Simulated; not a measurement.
# LiBr: the effect of functional

The system is LiBr.

```xyz
2
Lattice="0.0000 2.7868 2.7868 2.7868 0.0000 2.7868 2.7868 2.7868 0.0000" Properties=species:S:1:pos:R:3 pbc="T T T"
Br    2.7868    2.7868    2.7868
Li    0.0000    0.0000    0.0000
```

The cell isn't the ideal one: volume scaled by 1.04.

Alike in all runs:

* Program: an electronic-structure code
* Task: single point
* Potentials or basis: all-electron LAPW, scalar-relativistic
* Cutoff: 137 eV (chosen from the basis error)
* Basis error allowed: 0.001 eV/atom
* k mesh: 8 × 8 × 8
* Occupations: fermi-dirac, width 0.05 eV
* Spin: no spin polarisation

| functional | gap on the mesh (eV) | pressure (GPa) |
| --- | --- | --- |
| LDA | 4.48 | -3.5 |
| PBEsol | 4.60 | -2.1 |
| r2SCAN | ? | ? |

Question: What does the run with functional r2SCAN give?

Answer: gap on the mesh 5.64 eV; pressure -1.3 GPa.

Run times: 3 timed runs behind this (inputs of 2 atoms) took 1.9 to 2.9 s of wall time each, on one thread of Intel Xeon Platinum 8488C (Sapphire Rapids). The hosts were shared, so the times are rough. The program was a development build.
